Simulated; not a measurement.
Crystal: SrMn2As2.

```
CELL_PARAMETERS angstrom
4.07631 0.00000 0.00000
-2.03815 3.53019 0.00000
0.00000 0.00000 7.35147
ATOMIC_POSITIONS crystal
Sr 0.00000 0.00000 0.00000
As 0.33333 0.66667 0.28204
As 0.66667 0.33333 0.71796
Mn 0.33333 0.66667 0.61232
Mn 0.66667 0.33333 0.38768
```

The cell is a database's computed one.

* Program: an electronic-structure code
* Task: relaxation of cell and atoms
* Functional: PBEsol
* Dispersion: D3(BJ)-ATM
* Potentials or basis: built-in PAW
* Cutoff: 420 eV (not typed: the program's choice for these potentials)
* k mesh: 8 × 8 × 4
* Occupations: fermi-dirac, width 0.05 eV
* Spin: collinear spin, ferromagnetic start
* Starting moments: [0.0, 0.0, 0.0, 4.0, 4.0] μB

At the start: volume 21.16 Å³/atom.

**Question.** Where does the relaxation end?

**Answer.** It ends after 7 steps and the volume is 18.83 Å³/atom (-11.0 %); space group P-3m1 (No. 164, to 0.05 Å); moment 4.39 μB per cell.

The path:
| step | energy change (eV) | largest force (eV/Å) | volume (Å³) |
| --- | --- | --- | --- |
| 1 | 0.0000 | 0.3215 | 105.79 |
| 2 | -0.2360 | 0.6320 | 95.80 |
| 3 | -0.2670 | 0.4483 | 92.96 |
| 4 | -0.2850 | 0.0527 | 94.46 |
| 5 | -0.2855 | 0.0365 | 94.23 |
| 6 | -0.2857 | 0.0025 | 94.16 |
| 7 | -0.2843 | 0.0024 | 94.16 |

Final structure:
```
Sr As Mn
1.0
     3.88936    0.00000    0.00000
    -1.94468    3.36829    0.00000
     0.00000    0.00000    7.18743
Sr As Mn
1 2 2
Direct
  0.00000 0.00000 0.00000
  0.33333 0.66667 0.28229
  0.66667 0.33333 0.71771
  0.33333 0.66667 0.60838
  0.66667 0.33333 0.39162
```

Caveat: the plane-wave basis is chosen anew once the cell has moved, so the energies of steps on either side of that aren't comparable; only a ferromagnetic start was run, and an antiferromagnetic order may lie lower in energy; pairwise dispersion overbinds metals, which lowers pressure and volume; the PAW data sets come from PBE, with cores solved anew for the run's functional, which leaves a small shift of forces and pressure.

The run behind this (5 atoms in its input) needed 81 s on 2 threads of Arm Neoverse V2, with a peak memory of 0.6 GiB. The command was `dft run input.yaml --threads 2 --pin off --max-ram 5632MiB --backend cpu --events-out ev --progress --plain --runs-dir out`. The host was shared with other jobs. The program was a development build.
